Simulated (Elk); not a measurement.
# TiPd (P4/mmm) in Elk: settings compared

Aim: see how the results for TiPd move with the level of theory and the settings. Levels: LDA, PBEsol. Tasks: band structure.

Program: Elk 11.2.3 (patched build). These are calculated values, not measurements. Logs are shortened: lines on timing, memory, paths and dates and some standing lists are left out, and cuts for length are marked.

## Step 1: Starting point

The structure is tetragonal, space group P4/mmm (No. 123). Conventional cell: a = 2.815 Å, b = 2.815 Å, c = 3.866 Å, α = 90.00°, β = 90.00°, γ = 90.00°. Pd (site symmetry 4/mmm) has 8 Ti at 2.77 Å and 4 Pd at 2.81 Å as nearest neighbours. Ti (site symmetry 4/mmm) has 8 Pd at 2.77 Å and 4 Ti at 2.81 Å as nearest neighbours.

The cell comes from a database or a generator and needn't be the stable form of this composition.

## Step 2: Band structure, LDA

elk.in

```
tasks
  0
  21

xctype
  3

rgkmax
  10.0

gmaxvr
  20.0

lmaxapw
  10

lmaxo
  10

nrmtscf
  1.5

nxlo
  2

lorbcnd
  .true.

nempty
  8

epspot
  1e-06

epsengy
  1e-05

maxscl
  120

stype
  3

swidth
  0.001837466

tforce
  .true.

plot1d
  8 80
  0.0 0.0 0.0
  0.0 0.5 0.0
  0.5 0.5 0.0
  0.0 0.0 0.0
  0.0 0.0 0.5
  0.0 0.5 0.5
  0.5 0.5 0.5
  0.0 0.0 0.5

sppath
  './'

avec
  5.31902920611 0.00000000000 0.00000000000
  0.00000000000 5.31902920611 0.00000000000
  0.00000000000 0.00000000000 7.30523567597

atoms
  2
  'Pd.in'
  1
  0.5000000000 0.5000000000 0.5000000000   0.000 0.000 0.000
  'Ti.in'
  1
  0.0000000000 0.0000000000 0.0000000000   0.000 0.000 0.000

ngridk
  7 7 6
```

Pd.in

```
 'Pd'                                       : spsymb
 'palladium'                                : spname
  -46.0000                                  : spzn
   193991.7927                              : spmass
  0.294884E-06    2.4900    40.2224    500    : rminsp, rmt, rmaxsp, nrmt
  14                                        : nstsp
   1   0   1   2.00000  T                   : nsp, lsp, ksp, occsp, spcore
   2   0   1   2.00000  T
   2   1   1   2.00000  T
   2   1   2   4.00000  T
   3   0   1   2.00000  T
   3   1   1   2.00000  T
   3   1   2   4.00000  T
   3   2   2   4.00000  T
   3   2   3   6.00000  T
   4   0   1   2.00000  F
   4   1   1   2.00000  F
   4   1   2   4.00000  F
   4   2   2   4.00000  F
   4   2   3   6.00000  F
   1                                        : apword
    0.1500   0  F                           : apwe0, apwdm, apwve
   0                                        : nlx
   6                                        : nlorb
   0   2                                    : lorbl, lorbord
    0.1500   0  F                           : lorbe0, lorbdm, lorbve
    0.1500   1  F
   1   2                                    : lorbl, lorbord
    0.1500   0  F                           : lorbe0, lorbdm, lorbve
    0.1500   1  F
   2   2                                    : lorbl, lorbord
    0.1500   0  F                           : lorbe0, lorbdm, lorbve
    0.1500   1  F
   0   2                                    : lorbl, lorbord
    0.1500   0  F                           : lorbe0, lorbdm, lorbve
   -3.1379   0  T
   1   2                                    : lorbl, lorbord
    0.1500   0  F                           : lorbe0, lorbdm, lorbve
   -1.8352   0  T
   2   2                                    : lorbl, lorbord
    0.1500   0  F                           : lorbe0, lorbdm, lorbve
   -0.1522   0  T
```

Ti.in

```
 'Ti'                                       : spsymb
 'titanium'                                 : spname
  -22.0000                                  : spzn
   87256.20317                              : spmass
  0.426401E-06    2.3000    49.1981    500    : rminsp, rmt, rmaxsp, nrmt
   9                                        : nstsp
   1   0   1   2.00000  T                   : nsp, lsp, ksp, occsp, spcore
   2   0   1   2.00000  T
   2   1   1   2.00000  T
   2   1   2   4.00000  T
   3   0   1   2.00000  F
   3   1   1   2.00000  F
   3   1   2   4.00000  F
   3   2   2   2.00000  F
   4   0   1   2.00000  F
   1                                        : apword
    0.1500   0  F                           : apwe0, apwdm, apwve
   0                                        : nlx
   5                                        : nlorb
   0   2                                    : lorbl, lorbord
    0.1500   0  F                           : lorbe0, lorbdm, lorbve
    0.1500   1  F
   1   2                                    : lorbl, lorbord
    0.1500   0  F                           : lorbe0, lorbdm, lorbve
    0.1500   1  F
   2   2                                    : lorbl, lorbord
    0.1500   0  F                           : lorbe0, lorbdm, lorbve
    0.1500   1  F
   0   2                                    : lorbl, lorbord
    0.1500   0  F                           : lorbe0, lorbdm, lorbve
   -2.2872   0  T
   1   2                                    : lorbl, lorbord
    0.1500   0  F                           : lorbe0, lorbdm, lorbve
   -1.4164   0  T
```

Potentials or basis: APW+lo converged.

Started as:

```console
> OMP_NUM_THREADS=2 elk
```

INFO.OUT:

```text
┌─────────────────────────┐
│ Elk code version 11.2.3 │
└─────────────────────────┘

All units are atomic (Hartree, Bohr, etc.)

┌─────────────────────────────────────────────────┐
│ Ground-state run starting from atomic densities │
└─────────────────────────────────────────────────┘

Lattice vectors :
   5.319029206       0.000000000       0.000000000
   0.000000000       5.319029206       0.000000000
   0.000000000       0.000000000       7.305235676

Reciprocal lattice vectors :
   1.181265427       0.000000000       0.000000000
   0.000000000       1.181265427       0.000000000
   0.000000000       0.000000000      0.8600934434

Unit cell volume      :    206.6802515
Brillouin zone volume :    1.200164078

Muffin-tin inner radius fraction :   0.1000000000E-01

Nuclei treated as point charges

Species : 1 (Pd)
 parameters loaded from : Pd.in
 name : palladium
 nuclear charge    :   -46.00000000
 electronic charge :    46.00000000
 atomic mass :    193991.7927
 muffin-tin radius :    2.490000000
 number of radial points in muffin-tin :    749
 inner part over the whole radius :   0.9918545217E-02
 number on inner part of muffin-tin    :    538
 approximate nuclear radius :   0.8586907259E-04
 number of mesh points to nuclear radius :    279
 atomic positions (lattice), magnetic fields (Cartesian) :
  1 :   0.00000000  0.00000000  0.00000000    0.00000000  0.00000000  0.00000000

Species : 2 (Ti)
 parameters loaded from : Ti.in
 name : titanium
 nuclear charge    :   -22.00000000
 electronic charge :    22.00000000
 atomic mass :    87256.20317
 muffin-tin radius :    2.300000000
 number of radial points in muffin-tin :    749
 inner part over the whole radius :   0.9906971669E-02
 number on inner part of muffin-tin    :    532
 approximate nuclear radius :   0.6805665174E-04
 number of mesh points to nuclear radius :    259
 atomic positions (lattice), magnetic fields (Cartesian) :
  1 :   0.50000000  0.50000000  0.50000000    0.00000000  0.00000000  0.00000000

Total number of atoms per unit cell :    2
Total muffin-tin volume :    115.6325966
 ratio of muffin-tin to unit cell volume :   0.5594757882

Spin treatment :
 spin-unpolarised

Number of Bravais lattice symmetries :   16
Number of crystal symmetries         :   16
Crystal has inversion symmetry
Real symmetric eigensolver will be used

k-point grid :      7     7     6
k-point offset :    0.000000000       0.000000000       0.000000000
k-point set is reduced with full crystal symmetry group
Total number of k-points :       40

Muffin-tin radius times maximum |G+k| :    10.00000000
 using average radius
Maximum |G+k| for APW functions       :    4.175365344
Maximum (1/2)|G+k|²                   :    8.716837880
Maximum |G| for potential and density :    20.00000000
Constant for pseudocharge density :   12
 order of it for each species :   19  19
 order of it for pair densities of each species (exact exchange by exxq0 0: 23) :   19  18
Radial integration step length :    1

G-vector grid sizes :     35    35    48
Number of G-vectors :    27907

Maximum angular momentum used for
 APW functions            :   10
 outer part of muffin-tin :   10
 inner part of muffin-tin :    2

Total nuclear charge    :   -68.00000000
Total core charge       :    38.00000000
Total valence charge    :    30.00000000
Total excess charge     :    0.000000000
Total electronic charge :    68.00000000

Effective Wigner radius, rₛ :   0.8986015288

Number of empty states         :     16
Total number of valence states :     32
Total number of core states    :     38

Conduction state local-orbitals added automatically
Third-order local-orbitals added for an l without core states : F
Total number of local-orbitals :    305

Exchange-correlation functional :      3     0     0
 Perdew-Wang/Ceperley-Alder, Phys. Rev. B 45, 13244 (1992)
 gradient requirement :    0
 local density approximation (LDA)

Smearing type :    3
[... 16 lines left out ...]

Energies :
 Fermi                       :     0.22565972306959
 sum of occupied eigenvalues :     -3510.4211876053
 electron kinetic            :      6103.4713115021
 core electron kinetic       :      5880.2829918232
 Coulomb                     :     -11817.541588550
 Coulomb potential           :     -9419.1249641597
 nuclear-nuclear             :     -756.09082425431
 electron-nuclear            :     -12723.947827322
 Madelung                    :     -7107.9791064700
 xc potential                :     -194.76753494769
 exchange                    :     -172.35028648522
 correlation                 :     -6.1319231291855
 electron entropic           :    -0.10561289927445E-02
 total energy                :     -5892.5535427912

Density of states at Fermi energy :    103.5611732
 (states/Hartree/unit cell)

Estimated indirect band gap :   0.8121289184E-03
 from k-point 25 to k-point 13
Estimated direct band gap   :   0.5992923839E-02
 at k-point 6

Charges :
 core                        :    38.00000000
 valence                     :    30.00000000
 interstitial                :    3.660999495
 muffin-tins (core leakage)
  species : 1 (Pd)
   atom 1                    :    42.33211227     ( -0.2334248457E-05)
  species : 2 (Ti)
   atom 1                    :    22.00688824     ( -0.7479458759E-06)
 total in muffin-tins        :    64.33900050
 total calculated charge     :    67.99999819
 total charge                :    68.00000000
 error                       :   0.1810914810E-05

┌─────────────────┐
│ Loop number : 2 │
└─────────────────┘

Energies :
 Fermi                       :     0.22480432332235
 sum of occupied eigenvalues :     -3510.7867273576
 electron kinetic            :      6106.7898378060
 core electron kinetic       :      5881.9359346290
 Coulomb                     :     -11819.741340259
 Coulomb potential           :     -9416.5721726918
 nuclear-nuclear             :     -756.09082425431
 electron-nuclear            :     -12730.949386696
 Madelung                    :     -7111.4552539132
 xc potential                :     -201.00439247183
 exchange                    :     -172.42502562822
 correlation                 :     -6.1335873892273
 electron entropic           :    -0.82840843453913E-03
 total energy                :     -5891.5109438790

Density of states at Fermi energy :    74.00840862
 (states/Hartree/unit cell)

Estimated indirect band gap :   0.1002570932E-02
 from k-point 26 to k-point 5
Estimated direct band gap   :   0.4984554239E-02
 at k-point 5

Charges :
 core                        :    38.00000000
 valence                     :    30.00000000
 interstitial                :    3.613696458
 muffin-tins (core leakage)
  species : 1 (Pd)
   atom 1                    :    42.69314323     ( -0.2334357934E-05)
  species : 2 (Ti)
   atom 1                    :    21.69316031     ( -0.7479402946E-06)
 total in muffin-tins        :    64.38630354
 total calculated charge     :    67.99999824
 total charge                :    68.00000000
 error                       :   0.1763344642E-05

RMS change in Kohn-Sham potential (target) :   0.7881502644     (  0.1000000000E-05)
Absolute change in total energy (target)   :    1.042598912     (  0.1000000000E-04)

[... 15 loops left out; their totals and residuals stand in TOTENERGY.OUT and RMSDVS.OUT ...]

┌──────────────────┐
│ Loop number : 18 │
└──────────────────┘

Energies :
 Fermi                       :     0.36925786862448
 sum of occupied eigenvalues :     -3506.6418692400
 electron kinetic            :      6123.5491152452
 core electron kinetic       :      5880.4395189085
 Coulomb                     :     -11838.184516426
 Coulomb potential           :     -9391.9801000970
 nuclear-nuclear             :     -756.09082425431
 electron-nuclear            :     -12793.135654535
 Madelung                    :     -7142.1944663771
 xc potential                :     -238.21088438819
 exchange                    :     -173.58626567882
 correlation                 :     -6.1670343988885
 electron entropic           :    -0.75198681294244E-03
 total energy                :     -5894.3894532449

Density of states at Fermi energy :    66.34253114
 (states/Hartree/unit cell)

Estimated indirect band gap :   0.1037680445E-02
 from k-point 33 to k-point 30
Estimated direct band gap   :   0.5358226422E-02
 at k-point 15

Charges :
 core                        :    38.00000000
 valence                     :    30.00000000
 interstitial                :    2.883928067
 muffin-tins (core leakage)
  species : 1 (Pd)
   atom 1                    :    44.95607940     ( -0.2335372081E-05)
  species : 2 (Ti)
   atom 1                    :    20.15999254     ( -0.7479954949E-06)
 total in muffin-tins        :    65.11607193
 total calculated charge     :    67.99999814
 total charge                :    68.00000000
 error                       :   0.1861053150E-05

RMS change in Kohn-Sham potential (target) :   0.9179166186E-07 (  0.1000000000E-05)
Absolute change in total energy (target)   :   0.5761017746E-05 (  0.1000000000E-04)

Convergence targets achieved

┌──────────────────┐
│ Loop number : 19 │
└──────────────────┘

Energies :
 Fermi                       :     0.36925780632864
 sum of occupied eigenvalues :     -3506.6418720065
 electron kinetic            :      6123.5491118403
 core electron kinetic       :      5880.4395174447
 Coulomb                     :     -11838.184514967
 Coulomb potential           :     -9391.9801013563
 nuclear-nuclear             :     -756.09082425431
 electron-nuclear            :     -12793.135650565
 Madelung                    :     -7142.1944642888
 xc potential                :     -238.21088249053
 exchange                    :     -173.58626560281
 correlation                 :     -6.1670343968369
 electron entropic           :    -0.75198671235687E-03
 total energy                :     -5894.3894551129

Density of states at Fermi energy :    66.34251802
 (states/Hartree/unit cell)

Estimated indirect band gap :   0.1037663037E-02
 from k-point 33 to k-point 30
Estimated direct band gap   :   0.5358232571E-02
 at k-point 15

Charges :
 core                        :    38.00000000
 valence                     :    30.00000000
 interstitial                :    2.883928100
 muffin-tins (core leakage)
  species : 1 (Pd)
   atom 1                    :    44.95607922     ( -0.2335372713E-05)
  species : 2 (Ti)
   atom 1                    :    20.15999268     ( -0.7479955748E-06)
 total in muffin-tins        :    65.11607190
 total calculated charge     :    67.99999814
 total charge                :    68.00000000
 error                       :   0.1861052056E-05

┌──────────────────────────────┐
│ Self-consistent loop stopped │
└──────────────────────────────┘

Wrote STATE.OUT

Forces :
 species :    1 (Pd)
  atom :    1
   Hellmann-Feynman          :     0.00000000    0.00000000    0.00000000
   IBS                       :    -0.00000000    0.00000000    0.00000000
   total force               :     0.00000000    0.00000000    0.00000000
   total magnitude           :     0.00000000
 species :    2 (Ti)
  atom :    1
   Hellmann-Feynman          :    -0.00000000    0.00000000    0.00000000
   IBS                       :     0.00000000    0.00000000    0.00000000
   total force               :     0.00000000    0.00000000    0.00000000
   total magnitude           :     0.00000000
```

Wall time 67 s (2 threads of Arm Neoverse V1, shared host); peak memory 0.19 GiB.

What came out:

```
Free energy                          : -160394.5081 eV
Band gap along the path              : none (metal or under the smearing width)
Density of states at the Fermi level : 2.44 states/eV per cell
```

Levels at the corners of the path, in eV from the Fermi level:
```
point  band 13  band 14  band 15  band 16  band 17  band 18
    Γ    -2.90    -1.83    -0.48     0.61     2.70     2.70
    X    -2.68    -2.38    -0.85    -0.52     1.22     1.34
    M    -0.87     0.45     2.29     2.29     2.54     2.55
    Γ    -2.90    -1.83    -0.48     0.61     2.70     2.70
    Z    -2.62    -2.62    -1.76    -1.09     1.00     1.67
    R    -2.85    -0.06     0.07     0.28     0.56     2.18
    A    -2.20    -1.08    -1.08    -0.86     1.99     3.84
    Z    -2.62    -2.62    -1.76    -1.09     1.00     1.67
```

(Part 1 of 2 ends here.)
